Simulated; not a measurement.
# Defects on O sites of TiO2

Host: TiO2 (rutile type, P4_2/mnm), a cell from the COD. Each run holds one defect in a supercell and relaxes the ions at the host's lattice; DFT with the program (plane waves and PAW, scalar-relativistic, PBE). Charged cells have a uniform background.

(1) How do the neighbours respond to each defect?

Answers

(1) 

| defect | cell charge | atoms in the cell | neighbours in the host (Å) | after relaxing (Å) | change (%) | gap on the mesh (eV) |
| --- | --- | --- | --- | --- | --- | --- |
| vacancy | +2 | 35 | 3 Ti at 1.94–1.99 | 2.20–2.29 | +13.9 | 1.8 |
| N for O | -1 | 36 | 3 Ti at 1.94–1.99 | 1.89 | -3.4 | 1.6 |
| F for O | +1 | 36 | 3 Ti at 1.94–1.99 | 2.09–2.11 | +7.4 | 1.9 |
| S for O | 0 | 36 | 3 Ti at 1.94–1.99 | 2.14–2.26 | +13.3 | 1.3 |
| Se for O | 0 | 36 | 3 Ti at 1.94–1.99 | 2.19–2.34 | +16.8 | 0.8 |

The neighbours move outwards for vacancy (+2), F for O (+1), S for O and Se for O. They move inwards for N for O (-1). The widest shell is that of Se for O (+16.8 %), the tightest that of N for O (-1) (-3.4 %).

The perfect cells hold 36 atoms, so the defects feel their images. The calculated pressure of the neutral cells reaches 14 GPa. The atoms started on their sites, so minima off the site may be missed. Runs in which the defect rebuilt its surroundings (a neighbour moved by more than 0.75 Å, or the shell split) are left out, so the table shows the tamer cases.

Run times: 5 timed runs behind this (inputs of 35 to 36 atoms) needed 79 s to 5.8 min of wall time each (median 98 s), on 4 threads of various AMD EPYC and Intel Xeon processors. Launch command: `dft run input.yaml --threads 4 --pin off --max-ram 8192MiB --backend cpu --events-out ev --progress --plain --runs-dir out`. The machines were shared, so the times are rough. The program was a development build.
